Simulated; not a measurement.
A run of the program:

File input.yaml:

```yaml
crystal:
  lattice:
    - [-2.0561401995, 2.0561401995, 5.2623483878]
    - [2.0561401995, -2.0561401995, 5.2623483878]
    - [2.0561401995, 2.0561401995, -5.2623483878]
  atoms:
    - { symbol: Ce, position: [0.007554, 0.005022, 0.007978], spin: 1.0 }
    - { symbol: Mn, position: [0.256916, 0.752478, 0.508407], spin: 4.0 }
    - { symbol: Mn, position: [0.74855, 0.255694, 0.501788], spin: 4.0 }
    - { symbol: Si, position: [0.400422, 0.392442, 0.00718] }
    - { symbol: Si, position: [0.605325, 0.608425, -0.004183] }
hamiltonian:
  xc: pbe
  pseudopotentials: { kind: paw }
magnetization:
  spin_polarized: true
kpoints:
  mp_grid: { grid: [9, 9, 9] }
scf:
  occupations: { method: fermi_dirac, width: 0.05 }
output:
  forces: true
  stress: true
  eigenvalues: true
```

Potentials or basis: built-in PAW.

Launch:

```sh
$ dft run input.yaml --threads 2 --pin off --max-ram 5120MiB --backend cpu --events-out ev --progress --plain --runs-dir out
```

Hardware: 2 threads of Arm Neoverse V2, with other jobs on the host.

Estimate the wall time of this run.

Wall time 3.7 min on 2 threads of Arm Neoverse V2, with other jobs on the host, peak memory 1.7 GiB. Counts: scf iterations 16, plane waves 1701, k points 365, bands 36.
